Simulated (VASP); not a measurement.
# InTe (Fm-3m) in VASP: notebook, part 2 of 2

VASP 6.6.1. The steps go on from the part before.

### 4 Single point, PBE, spin-orbit coupling, no magnetisation

File INCAR:

```
SYSTEM = InTe
PREC     = Accurate       ! precision mode
ENCUT    = 340            ! plane-wave cutoff, eV
EDIFF    = 1E-7           ! SCF threshold, eV
ISMEAR   = 0              ! smearing method
SIGMA    = 0.02           ! smearing width, eV
LREAL    = .False.        ! projectors in reciprocal space
LASPH    = .True.         ! aspherical terms in the spheres
NELM     = 100            ! most SCF steps
ALGO     = Normal         ! electronic algorithm
ISIF     = 2              ! what is computed and relaxed
LWAVE    = .False.        ! write WAVECAR
LCHARG   = .False.        ! write CHGCAR
MAGMOM   = 0 0 0 0 0 0    ! initial moments
LORBIT   = 11             ! projections on sites
LSORBIT  = .True.         ! spin-orbit coupling
GGA_COMPAT= .False.      
GGA      = PE             ! functional
NBANDS   = 35             ! bands
```

File KPOINTS:

```
Automatic mesh
0
Gamma
  8 8 8
  0 0 0
```

File POSCAR:

```
InTe
1.0
    0.0000000000      3.0800000000      3.0800000000
    3.0800000000      0.0000000000      3.0800000000
    3.0800000000      3.0800000000      0.0000000000
Te In
1 1
Direct
    0.5000000000      0.5000000000      0.5000000000
    0.0000000000      0.0000000000      0.0000000000
```

Potentials or basis: VASP PAW PBE potentials, release 64 (Te, In_d).

Run with:

```bash
$ cat potpaw_PBE.64/Te/POTCAR potpaw_PBE.64/In_d/POTCAR > POTCAR
$ mpirun -np 1 vasp_ncl > vasp.out
```

OUTCAR:

```text
SYSTEM = InTe
   PREC = Accurate
   ENCUT = 340
   EDIFF = 1E-7
   ISMEAR = 0
   LREAL = .False.
   LASPH = .True.
   NELM = 100
   ISIF = 2
   LORBIT = 11
   LSORBIT = .True.
   GGA = PE

 Found     29 irreducible k-points:

 Following reciprocal coordinates:
            Coordinates               Weight
  0.000000  0.000000  0.000000      1.000000
  0.125000  0.000000  0.000000      8.000000
  0.250000  0.000000  0.000000      8.000000
  0.375000  0.000000  0.000000      8.000000
  0.500000  0.000000  0.000000      4.000000
  0.125000  0.125000  0.000000      6.000000
   k-points           NKPTS =     29   k-points in BZ     NKDIM =     29   number of bands    NBANDS=     35
   number of dos      NEDOS =    301   number of ions     NIONS =      2
   total plane-waves  NPLWV =  21952
   dimension x,y,z NGX =    28 NGY =   28 NGZ =   28
   dimension x,y,z NGXF=    56 NGYF=   56 NGZF=   56
   ions per type =               1   1
   NGX,Y,Z   is equivalent  to a cutoff of  10.69, 10.69, 10.69 a.u.
   NGXF,Y,Z  is equivalent  to a cutoff of  21.37, 21.37, 21.37 a.u.
 SYSTEM =  InTe
   PREC   = accura    normal or accurate (medium, high low for compatibility)
[... 325 lines left out ...]
     0.0000000     0.0000000     0.0000000     0.0000000     0.0000000     0.0000000     0.0000000
     0.0000000     0.0000000     0.0000000     0.0000000     0.0000000     0.0000000     0.0000000
     0.0000000     0.0000000     0.0000000     0.0000000     0.0000000     0.0000000     0.0000000
     0.0000000     0.0000000     0.0000000     0.0000000     0.0000000     0.0000000     0.0000000
     0.0000000     0.0000000     0.0000000     0.0000000     0.0000000     0.0000000     0.0000000
     0.0000000     0.0000000     0.0000000     0.0000000     0.0000000     0.0000000     0.0000000

 Ion:    2  E_soc:     -0.0644988
 l=   1
     0.0000000    -0.0044321    -0.0044321
    -0.0044321     0.0000000    -0.0044321
    -0.0044321    -0.0044321     0.0000000
 l=   2
     0.0000000    -0.0012802     0.0000000    -0.0012802    -0.0050375
    -0.0012802     0.0000000    -0.0037781    -0.0012802    -0.0012594
     0.0000000    -0.0037781     0.0000000    -0.0037781     0.0000000
    -0.0012802    -0.0012802    -0.0037781     0.0000000    -0.0012594
    -0.0050375    -0.0012594     0.0000000    -0.0012594     0.0000000
 l=   3
     0.0000000     0.0000000     0.0000000     0.0000000     0.0000000     0.0000000     0.0000000
     0.0000000     0.0000000     0.0000000     0.0000000     0.0000000     0.0000000     0.0000000
     0.0000000     0.0000000     0.0000000     0.0000000     0.0000000     0.0000000     0.0000000
     0.0000000     0.0000000     0.0000000     0.0000000     0.0000000     0.0000000     0.0000000
     0.0000000     0.0000000     0.0000000     0.0000000     0.0000000     0.0000000     0.0000000
     0.0000000     0.0000000     0.0000000     0.0000000     0.0000000     0.0000000     0.0000000
     0.0000000     0.0000000     0.0000000     0.0000000     0.0000000     0.0000000     0.0000000

 total charge

# of ion       s       p       d       tot
------------------------------------------
    1        1.383   1.971   0.034   3.388
    2        0.966   0.478   9.869  11.313
--------------------------------------------------
tot          2.349   2.449   9.903  14.701

 magnetization (x)

# of ion       s       p       d       tot
------------------------------------------
    1        0.000  -0.000   0.000  -0.000
    2       -0.000  -0.000  -0.000  -0.000
--------------------------------------------------
tot         -0.000  -0.000  -0.000  -0.000

 magnetization (y)

# of ion       s       p       d       tot
------------------------------------------
    1        0.000  -0.000   0.000  -0.000
    2       -0.000  -0.000   0.000  -0.000
--------------------------------------------------
tot         -0.000  -0.000   0.000  -0.000

 magnetization (z)

# of ion       s       p       d       tot
------------------------------------------
    1       -0.000  -0.000  -0.000  -0.000
    2        0.000   0.000   0.000   0.000
--------------------------------------------------
tot          0.000  -0.000   0.000   0.000
```

stdout:

```text
POSCAR found type information on POSCAR TeIn
 POSCAR found :  2 types and       2 ions
 scaLAPACK will be used
 LDA part: xc-table for (Slater+PW92), standard interpolation
 POSCAR, INCAR and KPOINTS ok, starting setup
 FFT: planning ... GRIDC
 FFT: planning ... GRID_SOFT
 FFT: planning ... GRID
 WAVECAR not read
 entering main loop
```

These settings aren't checked as converged: the numbers below hold their error.

Results:

| Item | Value |
| --- | --- |
| Free energy | -6.3798 eV |
| Pressure | 2.8 GPa |
| Valence electrons inside the program's atomic spheres | Te 3.39; In 11.31 |

### 5 Single point, PBE, spin-orbit coupling, no magnetisation

INCAR: that of step 4 with these lines changed.

```diff
@@ -2,3 +2,3 @@
 PREC     = Accurate       ! precision mode
-ENCUT    = 340            ! plane-wave cutoff, eV
+ENCUT    = 650            ! plane-wave cutoff, eV
 EDIFF    = 1E-7           ! SCF threshold, eV
```

File KPOINTS:

```
Automatic mesh
0
Gamma
  6 6 6
  0 0 0
```

POSCAR is that of step 4.

Potentials or basis: VASP PAW PBE potentials, release 64 (Te, In_d).

Run with:

```bash
$ cat potpaw_PBE.64/Te/POTCAR potpaw_PBE.64/In_d/POTCAR > POTCAR
$ mpirun -np 1 vasp_ncl > vasp.out
```

OUTCAR:

```text
SYSTEM = InTe
   PREC = Accurate
   ENCUT = 650
   EDIFF = 1E-7
   ISMEAR = 0
   LREAL = .False.
   LASPH = .True.
   NELM = 100
   ISIF = 2
   LORBIT = 11
   LSORBIT = .True.
   GGA = PE

 Found     16 irreducible k-points:

 Following reciprocal coordinates:
            Coordinates               Weight
  0.000000  0.000000  0.000000      1.000000
  0.166667  0.000000  0.000000      8.000000
  0.333333  0.000000  0.000000      8.000000
  0.500000  0.000000  0.000000      4.000000
  0.166667  0.166667  0.000000      6.000000
  0.333333  0.166667  0.000000     24.000000
   k-points           NKPTS =     16   k-points in BZ     NKDIM =     16   number of bands    NBANDS=     35
   number of dos      NEDOS =    301   number of ions     NIONS =      2
   total plane-waves  NPLWV =  46656
   dimension x,y,z NGX =    36 NGY =   36 NGZ =   36
   dimension x,y,z NGXF=    72 NGYF=   72 NGZF=   72
   ions per type =               1   1
   NGX,Y,Z   is equivalent  to a cutoff of  13.74, 13.74, 13.74 a.u.
   NGXF,Y,Z  is equivalent  to a cutoff of  27.48, 27.48, 27.48 a.u.
 SYSTEM =  InTe
   PREC   = accura    normal or accurate (medium, high low for compatibility)
   ISTART =      0    job   : 0-new  1-cont  2-samecut
   ICHARG =      2    charge: 1-file 2-atom 10-const
   ISPIN  =      1    spin polarized calculation?
   LNONCOLLINEAR =      T non collinear calculations
   LSORBIT =      T    spin-orbit coupling
   LASPH  =      T    aspherical Exc in radial PAW
   ENCUT  =  650.0 eV  47.77 Ry    6.91 a.u.   9.05  9.05  9.05*2*pi/ulx,y,z
   NELM   =    100;   NELMIN=  2; NELMDL= -5     # of ELM steps
   EDIFF  = 0.1E-06   stopping-criterion for ELM
   LREAL  =      F    real-space projection
   EDIFFG = 0.1E-05   stopping-criterion for IOM
   NSW    =      0    number of steps for IOM
   IBRION =     -1    ionic relax: 0-MD 1-quasi-New 2-CG
   NFREE  =      0    steps in history (QN), initial steepest desc. (CG)
   ISIF   =      2    stress and relaxation
   ISYM   =      2    0-nonsym 1-usesym 2-fastsym
   POTIM  = 0.5000    time-step for ionic-motion
[... 282 lines left out ...]
      0.00000      0.00000      0.00000        -0.000000      0.000000      0.000000
 -----------------------------------------------------------------------------------
    total drift:                               -0.000000      0.000000      0.000000

  FREE ENERGIE OF THE ION-ELECTRON SYSTEM (eV)
  ---------------------------------------------------
  free  energy   TOTEN  =        -6.3419290074 eV

  energy  without entropy=       -6.3408170127  energy(sigma->0) =       -6.34137301

 Spin-Orbit-Coupling matrix elements

 Ion:    1  E_soc:     -0.2144397
 l=   1
     0.0000000    -0.0356882    -0.0356882
    -0.0356882     0.0000000    -0.0356882
    -0.0356882    -0.0356882     0.0000000
 l=   2
     0.0000000    -0.0000088     0.0000000    -0.0000088    -0.0000430
    -0.0000088     0.0000000    -0.0000322    -0.0000088    -0.0000107
     0.0000000    -0.0000322     0.0000000    -0.0000322     0.0000000
    -0.0000088    -0.0000088    -0.0000322     0.0000000    -0.0000107
    -0.0000430    -0.0000107     0.0000000    -0.0000107     0.0000000
 l=   3
     0.0000000     0.0000000     0.0000000     0.0000000     0.0000000     0.0000000     0.0000000
     0.0000000     0.0000000     0.0000000     0.0000000     0.0000000     0.0000000     0.0000000
     0.0000000     0.0000000     0.0000000     0.0000000     0.0000000     0.0000000     0.0000000
     0.0000000     0.0000000     0.0000000     0.0000000     0.0000000     0.0000000     0.0000000
     0.0000000     0.0000000     0.0000000     0.0000000     0.0000000     0.0000000     0.0000000
     0.0000000     0.0000000     0.0000000     0.0000000     0.0000000     0.0000000     0.0000000
     0.0000000     0.0000000     0.0000000     0.0000000     0.0000000     0.0000000     0.0000000

 Ion:    2  E_soc:     -0.0661912
 l=   1
     0.0000000    -0.0046945    -0.0046945
    -0.0046945     0.0000000    -0.0046945
    -0.0046945    -0.0046945     0.0000000
 l=   2
     0.0000000    -0.0012854     0.0000000    -0.0012854    -0.0050519
    -0.0012854     0.0000000    -0.0037889    -0.0012854    -0.0012630
     0.0000000    -0.0037889     0.0000000    -0.0037889     0.0000000
    -0.0012854    -0.0012854    -0.0037889     0.0000000    -0.0012630
    -0.0050519    -0.0012630     0.0000000    -0.0012630     0.0000000
 l=   3
     0.0000000     0.0000000     0.0000000     0.0000000     0.0000000     0.0000000     0.0000000
     0.0000000     0.0000000     0.0000000     0.0000000     0.0000000     0.0000000     0.0000000
     0.0000000     0.0000000     0.0000000     0.0000000     0.0000000     0.0000000     0.0000000
     0.0000000     0.0000000     0.0000000     0.0000000     0.0000000     0.0000000     0.0000000
     0.0000000     0.0000000     0.0000000     0.0000000     0.0000000     0.0000000     0.0000000
     0.0000000     0.0000000     0.0000000     0.0000000     0.0000000     0.0000000     0.0000000
     0.0000000     0.0000000     0.0000000     0.0000000     0.0000000     0.0000000     0.0000000

 total charge

# of ion       s       p       d       tot
------------------------------------------
    1        1.379   1.974   0.034   3.387
    2        0.965   0.479   9.872  11.316
--------------------------------------------------
tot          2.343   2.453   9.906  14.703

 magnetization (x)

# of ion       s       p       d       tot
------------------------------------------
    1        0.000   0.000   0.000   0.000
    2        0.000   0.000   0.000   0.000
--------------------------------------------------
tot          0.000   0.000   0.000   0.000

 magnetization (y)

# of ion       s       p       d       tot
------------------------------------------
    1        0.000   0.000   0.000   0.000
    2       -0.000   0.000   0.000  -0.000
--------------------------------------------------
tot         -0.000   0.000   0.000  -0.000

 magnetization (z)

# of ion       s       p       d       tot
------------------------------------------
    1        0.000   0.000   0.000   0.000
    2        0.000  -0.000   0.000  -0.000
--------------------------------------------------
tot          0.000  -0.000   0.000   0.000
```

These settings aren't checked as converged: the numbers below hold their error.

What came out:

```yaml
Free_energy: -6.3419 eV
Pressure: 3.1 GPa
Valence_electrons_inside_the_program's_atomic_spheres: Te 3.39; In 11.32
```
